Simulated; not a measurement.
**Strain response of BePd**

Theory: DFT r2SCAN, scalar-relativistic, plane waves, PAW. (500 eV cutoff, 18×18×18 k-mesh, Gaussian smearing of 0.10 eV, no spin polarisation)

The relaxed crystal:

```
Be Pd
1.0
     2.81204    0.00000    0.00000
     0.00000    2.81204    0.00000
     0.00000    0.00000    2.81204
Be Pd
1 1
Direct
  0.00000 0.00000 0.00000
  0.50000 0.50000 0.50000
```

Deformation: biaxial strain in the a-b plane, with the length and tilt of c and the atoms relaxed, all within the symmetry that the strain leaves. Energies are extrapolated to zero smearing.

| strain (%) | ΔE (meV/atom) | a (Å) | b (Å) | c (Å) |
| --- | --- | --- | --- | --- |
| -3.0 | 5.8 | 2.728 | 2.728 | 2.947 |
| -2.0 | 0.4 | 2.756 | 2.756 | 2.909 |
| -1.0 | -0.9 | 2.784 | 2.784 | 2.875 |
| +0.0 | 0.0 | 2.812 | 2.812 | 2.812 |
| +1.0 | 0.7 | 2.840 | 2.840 | 2.775 |
| +2.0 | 5.0 | 2.868 | 2.868 | 2.755 |
| +3.0 | 13.3 | 2.896 | 2.896 | 2.738 |

Question: Is the energy a smooth function of strain over this range?

Answer: No: a cubic fit misses a point by 1.1 meV/atom, so the structure or its electronic state changes along the series.

Cost: 7 runs of about 11 core-minutes in all, on Arm Neoverse V2 (shared hosts).